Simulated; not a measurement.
**Clamped-ion strain scan in BaSrO2**

These are results of DFT PBEsol, scalar-relativistic, plane waves, PAW, not measurements. Cutoff 420 eV, Γ-centred 9×9×9 k-points, Gaussian smearing of 0.05 eV. No spin polarisation. Energies are free energies at this smearing, counted from the undisturbed cell; pressure is positive in compression.

Zero of the scan (as given, not relaxed at this level; it stands at -4.3 GPa, and it needn't be the usual structure):

```
Ba Sr O
1.0
     1.91058    1.10307    6.25699
    -1.91058    1.10307    6.25699
     0.00000   -2.20615    6.25699
Ba Sr O
1 1 2
Direct
  0.00000 0.00000 0.00000
  0.50000 0.50000 0.50000
  0.75550 0.75550 0.75550
  0.24450 0.24450 0.24450
```

The cell is strained by ε times the Voigt pattern (1, 1, 0, 0, 0, 0) (xx, yy, zz, yz, xz, xy; engineering shear) with fractional coordinates fixed.

| ε | ΔE (meV/atom) |
| --- | --- |
| -0.1500 | 465.0 |
| -0.0750 | 51.2 |
| 0.0000 | 0.0 |
| 0.0375 | 66.1 |
| 0.1125 | 316.4 |

(1) Predict the stress summed along the pattern (GPa, tension positive) at each point.

Results:

(1)
| ε | stress summed along the pattern (GPa, tension positive) |
| --- | --- |
| -0.1500 | -83.12 |
| -0.0750 | -24.01 |
| 0.0000 | 8.75 |
| 0.0375 | 18.65 |
| 0.1125 | 29.93 |

Time and hardware: 5 of the runs behind this (PBEsol single point; inputs of 4 atoms) took 4.8 to 8.2 s of wall time each (median 6.6 s), on one thread (processor not recorded). The program was a development build.
